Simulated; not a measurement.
Crystal: SnP.

```
CELL_PARAMETERS angstrom
-1.92034 1.92034 3.03504
1.92034 -1.92034 3.03504
1.92034 1.92034 -3.03504
ATOMIC_POSITIONS crystal
Sn 0.00061 0.00061 0.00000
P 0.57139 0.57139 0.00000
```

The cell comes from a database or a generator and needn't be the stable form of this composition.

- Program: an electronic-structure code
- Task: single point
- Functional: PBE
- Potentials or basis: all-electron LAPW, scalar-relativistic
- Cutoff: 227 eV (chosen from the basis error)
- Basis error allowed: 0.001 eV/atom
- k mesh: 10 × 10 × 10
- Occupations: fermi-dirac, width 0.05 eV
- Spin: no spin polarisation

On this cell: pressure 1.5 GPa; largest force 0.125 eV/Å; band gap on the k mesh none (metal or under the smearing width).

The same run follows on a disturbed copy (atoms moved at random, drawn with an rms of 0.05 Å):

```xyz
2
Lattice="-1.9203 1.9203 3.0350 1.9203 -1.9203 3.0350 1.9203 1.9203 -3.0350" Properties=species:S:1:pos:R:3 pbc="T T T"
Sn    0.0487   -0.0437   -0.0005
P    -0.0395    0.0015    3.5033
```

Q: What changes?

A: The energy (extrapolated to zero smearing) moves by +13.4 meV/atom; pressure 2.1 GPa; largest force 0.507 eV/Å; band gap on the k mesh none (metal or under the smearing width).

Forces in eV/Å, atoms in the order of the input:
```
Sn  -0.312  0.167  0.362
P    0.312 -0.167 -0.362
```

Stress tensor (GPa, compression positive):
```
 1.70 -0.54 -0.24
-0.54  1.71  0.11
-0.24  0.11  3.02
```

Time and hardware: of two timed runs behind this (PBE single point; inputs of 2 atoms), the shorter needed 34 s of wall time and the longer 2.5 min, on one thread of Intel Xeon Platinum 8488C (Sapphire Rapids). Launch command: `dft run input.yaml --threads 1 --pin off --max-ram 2560MiB --backend cpu --events-out ev --progress --plain --runs-dir out`. The hosts were shared, so the times are rough. The program was a development build.
